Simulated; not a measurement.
## From barrier to diffusion: Bi in AlGaN2

All numbers below come from DFT PBE, scalar-relativistic, plane waves, PAW. Settings: 420 eV cutoff, 3×3×3 k-mesh, Gaussian smearing of 0.02 eV, collinear spin.

Host crystal, relaxed:

```
Al Ga N
1.0
     3.16827    0.00000    0.00000
     0.00000    3.16827    0.00000
     0.00000    0.00000    4.46314
Al Ga N
1 1 2
Direct
  0.50000 0.50000 0.50000
  0.00000 0.00000 0.00000
  0.50000 0.00000 0.73827
  0.00000 0.50000 0.26173
```

In a supercell of 16 host sites, Bi trades places with a neighbouring Ga vacancy, moving 3.17 Å. Climbing-image nudged elastic band at fixed cell; the order of the saddle wasn't checked, and the small cell leaves errors of about a tenth of an eV.

Spin-orbit coupling is left out, which matters for the bands and energies of heavy elements.

```csv
image,path (Å),E − E(0) (eV)
0,0.00,0.000
1,0.79,0.167
2,1.58,0.517
3,2.39,0.398
4,3.20,0.517
5,4.01,0.175
6,4.82,0.000
```

**Question.** What are the barriers forward and back, and what attempt frequency does the shape suggest?

**Answer.** Forward 0.52 eV, back 0.52 eV, the ends being level. For a sinusoidal profile E_b sin²(πx/l), with the Bi atom alone moving, ν = (1/l)√(E_b/2m) = 1.1×10¹² s⁻¹, within an order of magnitude of the customary 10¹³ s⁻¹; a true prefactor needs the vibrations at the minimum and at the saddle.

**Question.** With ν = 10¹³ s⁻¹, how often does the exchange happen at 300, 600 and 1000 K once atom and vacancy are neighbours, taking the host as solid throughout? Does that give the diffusivity?

**Answer.** k = ν exp(−E_b/k_BT):
| T (K) | k (1/s) | wait (s) |
| --- | --- | --- |
| 300 | 2.0×10⁴ | 4.9×10⁻⁵ |
| 600 | 4.5×10⁸ | 2.2×10⁻⁹ |
| 1000 | 2.5×10¹⁰ | 4.0×10⁻¹¹ |

No. The atom can jump only when a vacancy is beside it, so where vacancies are thermal the activation energy of diffusion adds the vacancy's formation energy less any binding to Bi; where doping, quenching or off-stoichiometry fixes their number, it doesn't. And repeated exchanges only swap the two back and forth: Bi gets on when the vacancy moves round it by other jumps, which the correlation factor counts. An error of 0.1 eV in the barrier changes k by a factor of 48 at 300 K and 3.2 at 1000 K.

Cost: 1 run of about 23 core-minutes, on AMD EPYC 9R14 (Zen 4) (shared hosts).